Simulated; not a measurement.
Level of theory: DFT PBE, scalar-relativistic, plane waves, PAW. Settings: cutoff 420 eV, Γ-centred meshes spaced at most about 0.3 Å⁻¹, and about 0.25 Å⁻¹ or finer for metals (2π included), Gaussian smearing. No spin polarisation.

Temperature and zero-point effects are left out.

Compare these two cells of GaMo₃, each relaxed at this level.

A. Space group Fm-3m (No. 225), cubic, a = 6.285 Å. Around Ga lie 8 Mo at 2.72 Å and 6 Mo at 3.14 Å; Mo on a site of symmetry -43m has 4 Ga at 2.72 Å, 4 Mo at 2.72 Å and 6 Mo at 3.14 Å; around Mo on a site of symmetry m-3m lie 8 Mo at 2.72 Å and 6 Ga at 3.14 Å.

B. Space group Pm-3n (No. 223), cubic, a = 4.965 Å. Ga has 12 Mo at 2.78 Å; around Mo lie 2 Mo at 2.48 Å, 4 Ga at 2.78 Å and 8 Mo at 3.04 Å.

Question: Which would you expect to be lower, and how large is the difference?

Answer: B is lower, by 263 meV/atom. A has the BiF3 (D0_3) type, space group Fm-3m (No. 225), 15.5 Å³/atom and no gap on its mesh; B has the A15 type, space group Pm-3n (No. 223), 15.3 Å³/atom and no gap. Counting all near atoms (those within 1.25 times the shortest distance at each site; a plus sign parts nearer from farther groups), A has Ga 8+6, Mo 8+6 and B has Ga 12, Mo 2+12. Origin: A, invented; B, reached from a measured cell (COD), among other starts. Shaken at random and relaxed again, B came back.

Cells without such a test can be saddle points.
